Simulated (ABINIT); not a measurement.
Wanted: the native input for an ABINIT 10.8.3 (patched build) run.

```
Task                : equation of state
Functional          : LDA
Potentials or basis : JTH PAW LDA v2.0
Cutoff              : 1116 eV
k mesh              : 8 × 8 × 8
Occupations         : fermi-dirac, width 0.05 eV
Spin                : collinear spin, ferromagnetic start
Starting moments    : [1.0, 0.0] μB
Fine-grid cutoff    : 1714.32 eV
```

The system is NiO.

```
Ni O
1.0
     0.00000    2.08590    2.08590
     2.08590    0.00000    2.08590
     2.08590    2.08590    0.00000
Ni O
1 1
Direct
  0.00000 0.00000 0.00000
  0.50000 0.50000 0.50000
```

One way to write it, as run:

run.abi

```
# Datasets: one volume each
ndtset 7
getwfk -1
scalecart1 3*0.9795861087
scalecart2 3*0.9864848297
scalecart3 3*0.9932883884
scalecart4 3*1.0000000000
scalecart5 3*1.0066227096
scalecart6 3*1.0131594038
scalecart7 3*1.0196128224

# Pseudopotentials
pp_dirpath "./"
pseudos "Ni.LDA_PW-JTH.xml, O.LDA_PW-JTH.xml"

# Structure
acell 3*1.0
rprim
     0.0000000000     3.9417828252     3.9417828252
     3.9417828252     0.0000000000     3.9417828252
     3.9417828252     3.9417828252     0.0000000000
ntypat 2
znucl 28 8
natom 2
typat 1 2
xred
     0.0000000000     0.0000000000     0.0000000000
     0.5000000000     0.5000000000     0.5000000000

# Plane-wave basis
ecut 41.0
pawecutdg 63.0

# k points
kptopt 1
ngkpt 8 8 8
nshiftk 1
shiftk 0.0 0.0 0.0

# Exchange and correlation
ixc 7

# Bands and occupations
nband 17
occopt 3
tsmear 0.05 eV

# Spin
nsppol 2
spinat
     0.0000000000     0.0000000000     1.0000000000
     0.0000000000     0.0000000000     0.0000000000

# SCF cycle
nstep 100
tolvrs 1.0e-9

# Output
iomode 3
prtwf 1
prtden 0
prteig 0
prtebands 0
```

Potentials or basis: JTH PAW LDA v2.0.

Launch:

```bash
$ abinit run.abi > log 2>&1
```

Results of the run:

```json
{"Equilibrium volume": "8.33 Å³/atom (rough: see the caveat)", "Bulk modulus": "264 GPa (rough)"}
```

Caveat: pressures at fixed basis lie under the slope of the energies; the minimum lies near or beyond the end of the volumes run.

Wall time 7.2 min on 1 thread of Arm Neoverse V1, with other jobs on the host, peak memory 0.18 GiB.
